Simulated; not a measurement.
**ZnNi: one input, then a changed one**

The cell is COD entry 1538139, as deposited and not checked against the literature; nothing was relaxed. It is an old determination, and later ones may differ.

First run: DFT, PBE, PAW with the program's default frozen-core files, scalar-relativistic.

Command: `dft run input.yaml --threads 1 --pin off --max-ram 3072MiB --backend cpu --events-out ev --progress --plain --runs-dir out` The run took 45 s on 1 thread of Arm Neoverse V1, with other jobs on the host.

```yaml
crystal:
  lattice:
    - [2.7541809127, 0.0, 0.0]
    - [0.0, 2.7541809127, 0.0]
    - [0.0, 0.0, 3.214]
  atoms:
    - { symbol: Zn, position: [0.5, 0.5, 0.5] }
    - { symbol: Ni, position: [0.0, 0.0, 0.0], spin: 1.5 }
magnetization:
  spin_polarized: true
kpoints:
  mp_grid: { grid: [15, 15, 13] }
  band_path:
    path:
      - [0.0, 0.0, 0.0]
      - [0.0, 0.5, 0.0]
      - [0.5, 0.5, 0.0]
      - [0.0, 0.0, 0.0]
      - [0.0, 0.0, 0.5]
      - [0.0, 0.5, 0.5]
      - [0.5, 0.5, 0.5]
      - [0.0, 0.0, 0.5]
      - [0.0, 0.5, 0.0]
    npoints: 14
scf:
  occupations: { method: fermi_dirac, width: 0.05 }
hamiltonian:
  xc: pbe
  pseudopotentials: { kind: paw }
output:
  forces: true
  stress: true
  eigenvalues: true
  efg: { contact_densities: true }
  populations: true
  bader: true
  dos: { projected: true, de: 0.2, e_range: [-14, 8] }
  write_density: true
  write_potential: true
  elf: true
  volumetric_format: npy
```

Result: converged; pressure -1.36 GPa; moment 0.00 μB; 12 SCF iterations.

A second input differs as follows:

```diff
@@ -10,5 +10,5 @@
   spin_polarized: true
 kpoints:
-  mp_grid: { grid: [15, 15, 13] }
+  mp_grid: { grid: [15, 14, 14] }
   band_path:
     path:
@@ -25,4 +25,5 @@
 scf:
   occupations: { method: fermi_dirac, width: 0.05 }
+  max_iter: 60
 hamiltonian:
   xc: pbe
@@ -34,9 +35,3 @@
   efg: { contact_densities: true }
   populations: true
-  bader: true
-  dos: { projected: true, de: 0.2, e_range: [-14, 8] }
-  write_density: true
-  write_potential: true
-  elf: true
-  volumetric_format: npy
```

Q: Does the change harm the result?

A: Not here: the run converged; energy at zero smearing -0.7 meV/atom from the first run; pressure -1.39 GPa; moment 0.00 μB; 12 SCF iterations, so the odd setting did no harm in this case.
